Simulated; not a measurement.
# Structures of Al$_{2}$O$_{3}$: which is lowest?

Plane-wave DFT with scalar-relativistic PAW potentials, cutoff 420 eV, Γ-centred meshes chosen by cell and gap, Gaussian smearing with energies taken to zero width. Every cell was relaxed (cell and atoms) in a run of its own, within the symmetry of its start. Functional: LDA.

Relaxed structures (starts from databases or built by putting these elements on another compound's sites):
A. R-3, 10 atoms in the computed cell, a = 4.771 Å, c = 13.293 Å; sites (symmetry × multiplicity) Al -3. × 3 + -3. × 3 + 3. × 6, O 1 × 18; start: database
B. Cmc2_1, 10 atoms in the computed cell, a = 9.634 Å, b = 5.468 Å, c = 4.889 Å; sites (symmetry × multiplicity) Al 1 × 8, O 1 × 8 + m.. × 4; start: database
C. R-3c, 10 atoms in the computed cell, a = 4.729 Å, c = 12.891 Å; sites (symmetry × multiplicity) Al 3. × 12, O .2 × 18; start: database
D. R3m, 5 atoms in the computed cell, a = 2.988 Å, c = 17.154 Å; sites (symmetry × multiplicity) Al 3m × 3 + 3m × 3, O 3m × 3 + 3m × 3 + 3m × 3; start: database
E. C2/c, 10 atoms in the computed cell, a = 8.660 Å, b = 5.690 Å, c = 5.049 Å, β = 114.2°; sites (symmetry × multiplicity) Al 1 × 8, O 1 × 8 + 2 × 4; start: database
F. Pnnm, 10 atoms in the computed cell, a = 4.593 Å, b = 9.573 Å, c = 2.975 Å; sites (symmetry × multiplicity) Al ..m × 4, O ..2/m × 2 + ..m × 4; start: database
G. Cmcm, 10 atoms in the computed cell, a = 2.640 Å, b = 8.789 Å, c = 6.850 Å; sites (symmetry × multiplicity) Al 2/m.. × 4 + m2m × 4, O m.. × 8 + m2m × 4; start: database

Question: Rank them by energy. Could pressure change the order?

Answer:
```tsv
structure	group	E − E(lowest) (meV/atom)	V (Å³/atom)	gap on mesh (eV)
C	R-3c	0.0	8.32	6.43
A	R-3	82	8.74	6.18
D	R3m	116	8.84	4.36
B	Cmc2_1	176	12.88	4.28
E	C2/c	185	11.34	4.71
F	Pnnm	209	13.08	3.47
G	Cmcm	267	7.95	4.87
```

C is lowest, 82 meV/atom under A. G is denser by 0.38 Å³/atom, so pressure favours it: ΔE/ΔV, with ΔE in eV and 1 eV/Å³ = 160.2 GPa, gives about 114 GPa for equal enthalpy if both cells were rigid; at such pressures compression changes ΔV much, so this is a scale only. Other structures may lie lower than all of these, and vibrations aren't counted.

Timing: 7 timed runs behind this (LDA cell relaxation; inputs of 5 to 10 atoms) took 12 s to 3.4 min of wall time each (median 57 s), on 1 to 2 threads of various AMD EPYC and Intel Xeon processors. Launch command of the longest: `dft run input.yaml --threads 2 --pin off --max-ram 5120MiB --backend cpu --events-out ev --progress --plain --runs-dir out`. The hosts were shared with other jobs. The program was a development build.
